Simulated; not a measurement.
# TiAu (P1): convergence with smearing width

Aim: find how far smearing width must go before the results for TiAu settle, at PBE. This setting moves, with any that are tied to it; all else stays.

Everything below comes from runs of the program. Logs are shortened: lines on timing, memory, paths and dates and some standing lists are left out, and cuts for length are marked.

### Step 1. The cell of the first run

The typed cell holds 2 atoms: a = 2.986 Å, b = 2.986 Å, c = 4.554 Å, α = 90.00°, β = 90.00°, γ = 120.00°.

The cell comes from a database or a generator and needn't be the stable form of this composition.

The cell isn't the ideal one: atoms moved at random, drawn with an rms of 0.05 Å.

### Step 2. With smearing width 0.3 eV

Input file input.yaml:

```yaml
crystal:
  lattice:
    - [2.9864759274, 0.0, 0.0]
    - [-1.4932379637, 2.5863640209, 0.0]
    - [0.0, 0.0, 4.554018]
  atoms:
    - { symbol: Au, position: [0.320638, 0.657225, 0.503852] }
    - { symbol: Ti, position: [0.014523, 0.013419, -0.006051] }
hamiltonian:
  xc: pbe
  pseudopotentials: { kind: paw, level: accurate }
kpoints:
  mp_grid: { grid: [7, 7, 4] }
scf:
  occupations: { method: gaussian, width: 0.3 }
output:
  forces: true
  stress: true
  eigenvalues: true
```

Potentials or basis: built-in PAW earlier set.

On the command line:

```bash
$ dft run input.yaml --threads 2 --pin off --max-ram 5632MiB --backend cpu --events-out ev --progress --plain --runs-dir out
```

It took 9.9 s on 2 threads of Intel Xeon at 2.70GHz, shared host; peak memory 0.47 GiB.

Results:

```yaml
Free_energy: -15680.9700 eV
Pressure: -0.5 GPa
Largest_force: 0.297 eV/Å
Band_gap_on_the_k_mesh: none (metal or under the smearing width)
```

### Step 3. With smearing width 0.2 eV

Changes to input.yaml since step 2:

```diff
@@ -14,3 +14,3 @@
 scf:
-  occupations: { method: gaussian, width: 0.3 }
+  occupations: { method: gaussian, width: 0.2 }
 output:
```

Potentials or basis: built-in PAW earlier set.

On the command line:

```bash
$ dft run input.yaml --threads 2 --pin off --max-ram 5632MiB --backend cpu --events-out ev --progress --plain --runs-dir out
```

Wall time 14 s (2 threads of Intel Xeon at 2.70GHz, shared host); peak memory 0.47 GiB.

Results:

```
Free energy            : -15680.9298 eV
Pressure               : -0.6 GPa
Largest force          : 0.292 eV/Å
Band gap on the k mesh : none (metal or under the smearing width)
```

### Step 4. With smearing width 0.15 eV

Changes to input.yaml since step 3:

```diff
@@ -14,3 +14,3 @@
 scf:
-  occupations: { method: gaussian, width: 0.2 }
+  occupations: { method: gaussian, width: 0.15 }
 output:
```

On the command line:

```bash
$ dft run input.yaml --threads 2 --pin off --max-ram 5632MiB --backend cpu --events-out ev --progress --plain --runs-dir out
```

Run time: 13 s. Hardware: 2 threads of Intel Xeon at 2.70GHz, shared host; peak memory 0.47 GiB.

What came out:

* Free energy: -15680.9140 eV
* Pressure: -0.6 GPa
* Largest force: 0.288 eV/Å
* Band gap on the k mesh: none (metal or under the smearing width)

### Step 5. With smearing width 0.1 eV

Changes to input.yaml since step 4:

```diff
@@ -14,3 +14,3 @@
 scf:
-  occupations: { method: gaussian, width: 0.15 }
+  occupations: { method: gaussian, width: 0.1 }
 output:
```

On the command line:

```bash
$ dft run input.yaml --threads 2 --pin off --max-ram 5632MiB --backend cpu --events-out ev --progress --plain --runs-dir out
```

It took 11 s on 2 threads of Intel Xeon at 2.70GHz, shared host; peak memory 0.47 GiB.

What came out:

* Free energy: -15680.9017 eV
* Pressure: -0.6 GPa
* Largest force: 0.281 eV/Å
* Band gap on the k mesh: none (metal or under the smearing width)

### Step 6. With smearing width 0.05 eV

Changes to input.yaml since step 5:

```diff
@@ -14,3 +14,3 @@
 scf:
-  occupations: { method: gaussian, width: 0.1 }
+  occupations: { method: gaussian, width: 0.05 }
 output:
```

Potentials or basis: built-in PAW earlier set.

On the command line:

```bash
$ dft run input.yaml --threads 2 --pin off --max-ram 5632MiB --backend cpu --events-out ev --progress --plain --runs-dir out
```

It took 13 s on 2 threads of Intel Xeon at 2.70GHz, shared host; peak memory 0.47 GiB.

The run converged. Its results:

- Free energy: -15680.8933 eV
- Pressure: -0.6 GPa
- Largest force: 0.275 eV/Å
- Band gap on the k mesh: none (metal or under the smearing width)

### Step 7. With smearing width 0.025 eV

Changes to input.yaml since step 6:

```diff
@@ -14,3 +14,3 @@
 scf:
-  occupations: { method: gaussian, width: 0.05 }
+  occupations: { method: gaussian, width: 0.025 }
 output:
```

On the command line:

```bash
$ dft run input.yaml --threads 2 --pin off --max-ram 5632MiB --backend cpu --events-out ev --progress --plain --runs-dir out
```

Run time: 12 s. Hardware: 2 threads of Intel Xeon at 2.70GHz, shared host; peak memory 0.47 GiB.

Results (log left out):

- Free energy: -15680.8911 eV
- Pressure: -0.6 GPa
- Largest force: 0.274 eV/Å
- Band gap on the k mesh: none (metal or under the smearing width)

### Step 8. With smearing width 0.01 eV

Changes to input.yaml since step 7:

```diff
@@ -14,3 +14,3 @@
 scf:
-  occupations: { method: gaussian, width: 0.025 }
+  occupations: { method: gaussian, width: 0.01 }
 output:
```

On the command line:

```bash
$ dft run input.yaml --threads 2 --pin off --max-ram 5632MiB --backend cpu --events-out ev --progress --plain --runs-dir out
```

Wall time 10 s (2 threads of Intel Xeon at 2.70GHz, shared host); peak memory 0.47 GiB.

The run converged. Its results:

```yaml
Free_energy: -15680.8904 eV
Pressure: -0.6 GPa
Largest_force: 0.272 eV/Å
Band_gap_on_the_k_mesh: none (metal or under the smearing width)
```

### Step 9. With smearing width 0.005 eV

Changes to input.yaml since step 8:

```diff
@@ -14,3 +14,3 @@
 scf:
-  occupations: { method: gaussian, width: 0.01 }
+  occupations: { method: gaussian, width: 0.005 }
 output:
```

Potentials or basis: built-in PAW earlier set.

On the command line:

```bash
$ dft run input.yaml --threads 2 --pin off --max-ram 5632MiB --backend cpu --events-out ev --progress --plain --runs-dir out
```

The log of the run:

```text
Warning: RAYON_NUM_THREADS=2 ignored (pool sized by the plan → 2); use --threads N
Engine: dft, x86_64-unknown-linux-gnu
Pseudopotentials: kind: paw, level: accurate
Pseudopotential: Au, paw, valence charge 19, recommended cutoff 864 eV (high), Au.paw
Pseudopotential: Ti, paw, valence charge 12, recommended cutoff 910 eV (high), Ti.paw
Functional definition: PBE
  parameter kappa = 0.804
  parameter beta = 0.06672455060314922
  exchange = pbe_x(kappa = kappa, mu = beta*pi^2/3)
  correlation = pbe_c(beta = beta)
Crystal: 2 atoms, lattice volume = 35.176 Å³
Basis set: ecut = 910 eV, 2237 PW (Γ), exchange–correlation on 60×60×90 points (8 copies of the dense FFT grid, shifted against one another)
Bands: 20, of which v1, the nominal top of the filled ones, is band 16 counted from 1 (15 counted from 0)
Symmetry: 1 space group operations
Space group: P1 (ITA 1), of the structure as read, at distance tolerance 3.3e-5 Å
k-points: 99 of 196 (time reversal used)
Non-local potential: Au, projectors of the file, l = 0: 3, l = 1: 3, l = 2: 2, l = 3: 2
Non-local potential: Ti, projectors of the file, l = 0: 2, l = 1: 2, l = 2: 2, l = 3: 1
PAW form: soft (Blöchl's): semilocal exchange-correlation on the pseudo side does not see the compensation charge
PAW one-centre angular grid: Au, 590 points (default); XC on 147 of its mesh's 1761 points in the sphere
PAW one-centre angular grid: Ti, 590 points (default); XC on 64 Gauss nodes
Initial density: superposition of atomic densities (chi_scale 0.1, normalization cell, long waves kept (reshape's long-wave potential 0.00 eV rms))
Initial wavefunctions: pseudopotential atomic-orbital guess
Functional: x = pbe(κ = 0.804, μ = 0.2195149727645171), c = pbe(β = 0.06672455060314922)
SCF iter   1: F=—  HF=-15690.073516 eV  |F-HF|=—  |Δ(HF+E_count)|=         —  Δρ=3.81e-1  dr2=1.20e2  ethr=3.10e-3  ⟨swp⟩=4.3  Hψ=7660  notcnv=0
preconditioner: auto → none  [insulator: Δε(μ)=0.023 eV  Ē_g=4.204 eV  σ=0.005 eV  W_gap=0.50  n_scr=8 (ndim 8)  ℏωp=24.2 eV  f_vac=0.000  D(μ)=2.31/eV (n_scr^D=22)  ε∞_Penn≈34.3]
SCF iter   2: F=—  HF=-15682.061384 eV  |F-HF|=—  |Δ(HF+E_count)|=    8.01e0  Δρ=1.49e-1  dr2=9.69e0  ethr=3.10e-3  ⟨swp⟩=3.0  Hψ=4976  notcnv=0  defer=60
SCF iter   3: F=—  HF=-15680.984850 eV  |F-HF|=—  |Δ(HF+E_count)|=    1.08e0  Δρ=5.21e-2  dr2=1.31e0  ethr=3.10e-3  ⟨swp⟩=2.7  Hψ=4624  notcnv=0  defer=52
SCF iter   4: F=—  HF=-15680.902312 eV  |F-HF|=—  |Δ(HF+E_count)|=   8.25e-2  Δρ=1.96e-2  dr2=1.75e-1  ethr=3.10e-3  ⟨swp⟩=2.1  Hψ=2836  notcnv=0  defer=47
SCF iter   5: F=—  HF=-15680.895303 eV  |F-HF|=—  |Δ(HF+E_count)|=   7.01e-3  Δρ=7.05e-3  dr2=2.95e-2  ethr=5.65e-4  ⟨swp⟩=2.2  Hψ=3152  notcnv=0  defer=39
SCF iter   6: F=—  HF=-15680.890368 eV  |F-HF|=—  |Δ(HF+E_count)|=   4.93e-3  Δρ=1.63e-3  dr2=6.90e-4  ethr=9.52e-5  ⟨swp⟩=2.0  Hψ=3147  notcnv=0  defer=40
SCF iter   7: F=—  HF=-15680.890264 eV  |F-HF|=—  |Δ(HF+E_count)|=   1.04e-4  Δρ=5.87e-4  dr2=2.93e-5  ethr=2.22e-6  ⟨swp⟩=2.4  Hψ=3320  notcnv=0  defer=38
SCF iter   8: F=—  HF=-15680.890294 eV  |F-HF|=—  |Δ(HF+E_count)|=   3.02e-5  Δρ=1.33e-4  dr2=1.57e-6  ethr=9.45e-8  ⟨swp⟩=2.5  Hψ=3169  notcnv=0  defer=38
SCF iter   9: F=—  HF=-15680.890295 eV  |F-HF|=—  |Δ(HF+E_count)|=   7.03e-7  Δρ=2.80e-5  dr2=1.81e-7  ethr=5.07e-9  ⟨swp⟩=2.7  Hψ=3209  notcnv=0  defer=38
SCF iter  10: F=-15680.890295 eV  HF=-15680.890295 eV  |F-HF|=2.79e-9  |Δ(HF+E_count)|=   2.30e-8  Δρ=6.29e-6  dr2=8.60e-9  ethr=3.23e-10  ⟨swp⟩=7.6  Hψ=8893  notcnv=0
SCF 1 converged in 10 iterations: F = -15680.890295 eV  dr2 = 8.60e-9
SCF converged after 10 iterations
Free energy (F): -15680.890295 eV
Harris-Foulkes:  -15680.890295 eV  (|F-HF|=2.79e-9)
Internal energy: -15680.890199 eV  (E = F + TS)
E sigma→0 (E₀):  -15680.890247 eV
Entropy (-TS):   -0.000095 eV (-0.048 meV/atom)
Fermi energy:    16.731885 eV
--- Per-component energies (eV) ---
  E_band       = -409.539652
  E_kinetic    = 1380.178109
  E_local      = -4654.412633  (includes V_loc(G=0)·N_el)
  E_nonlocal   = 1461.181474
  E_hartree    = 1162.100646
  E_xc         = -490.417584
  E_vxc        = -596.210410  (∫ρ·V_xc dr)
  E_paw        = -10617.021204  (= ΣΔE_a)
  E_vpaw       = -324.480455  (= ΣTr[D̂ρ^β])
  E_aug_tail   = -0.000002  (compensation charges beyond the density's cutoff)
  E_ewald      = -3922.499006
  E_smearing   = -0.000095  (= −TS)
  E_closure    = 0.000000  (closes the sum)
  Σ components = -15680.890295   (vs F -15680.890295, Δ=0.00e0)
--- Forces (eV/Å), atoms counted from 1 ---
  atom   1  Au     0.04408800     0.08242417    -0.25358920
  atom   2  Ti    -0.04408987    -0.08242879     0.25359101
  max |Σ_I F_I| component: 4.62e-6 eV/Å
--- Stress (GPa, compression-positive) ---
       -2.118379      -1.050745      -0.204621
       -1.050745       0.542145       0.019034
       -0.204621       0.019033      -0.360276
  P = ⅓ Tr σ = -0.6455 GPa (-6.455 kbar)
--- Band table (eV; the first three rows and the last of 99) ---
  k-point 0: bands = ["-89.3025", "-40.6968", "-40.5541", "-40.5394", "-40.3195", "-16.6643", "-16.3153", "-16.3119", "8.1370", "10.6624", "12.0249", "12.0347", "12.9404", "13.0415", "15.7870", "16.8561", "17.5115", "17.5278", "18.8509", "18.9504"]
  k-point 1: bands = ["-89.3025", "-40.7083", "-40.5541", "-40.5394", "-40.3075", "-16.6705", "-16.3155", "-16.3120", "8.5233", "10.9020", "11.9929", "12.0080", "12.9468", "13.0047", "14.1998", "16.7190", "17.6190", "17.6418", "18.8959", "18.9159"]
  k-point 2: bands = ["-89.3025", "-40.7191", "-40.5541", "-40.5394", "-40.2960", "-16.6767", "-16.3157", "-16.3120", "8.9841", "11.9139", "11.9642", "11.9866", "12.0456", "12.9448", "12.9650", "16.6074", "17.7553", "17.7998", "18.8357", "18.9140"]
  k-point 98: bands = ["-89.2986", "-40.6883", "-40.6289", "-40.5881", "-40.2630", "-16.6243", "-16.6179", "-16.4285", "10.7076", "11.1789", "11.7390", "12.2110", "12.4139", "14.5270", "15.7775", "16.7328", "17.6291", "18.3140", "19.6141", "20.7686"]
```

Run time: 13 s. Hardware: 2 threads of Intel Xeon at 2.70GHz, shared host; peak memory 0.48 GiB.

What came out:

```yaml
Free_energy: -15680.8903 eV
Pressure: -0.6 GPa
Largest_force: 0.270 eV/Å
Band_gap_on_the_k_mesh: none (metal or under the smearing width)
```

### Step 10. Result

| smearing width | energy less the tightest run, at zero smearing (meV/atom) | pressure (GPa) | largest force (eV/Å) | SCF cycles | CPU time (s) | peak memory (GiB) |
| --- | --- | --- | --- | --- | --- | --- |
| 0.3 eV | -5.75 | -0.52 | 0.297 | 12 | 19 | 0.47 |
| 0.2 eV | -2.46 | -0.61 | 0.292 | 12 | 27 | 0.47 |
| 0.15 eV | -1.28 | -0.63 | 0.288 | 12 | 26 | 0.47 |
| 0.1 eV | -0.46 | -0.64 | 0.281 | 12 | 22 | 0.47 |
| 0.05 eV | -0.05 | -0.63 | 0.275 | 12 | 26 | 0.47 |
| 0.025 eV | -0.03 | -0.62 | 0.274 | 12 | 23 | 0.47 |
| 0.01 eV | -0.01 | -0.64 | 0.272 | 10 | 20 | 0.47 |
| 0.005 eV | 0.00 | -0.65 | 0.270 | 10 | 25 | 0.48 |

Against the tightest run, the energy stays within 1 meV/atom from 0.1 eV on; the pressure stays within 0.1 GPa from 0.2 eV on; the largest force stays within 0.005 eV/Å from 0.05 eV on. Narrower smearing needs a denser k mesh, so at a fixed mesh the narrowest width isn't the most accurate. The tightest run that finished is the yardstick and may itself not be fully converged.
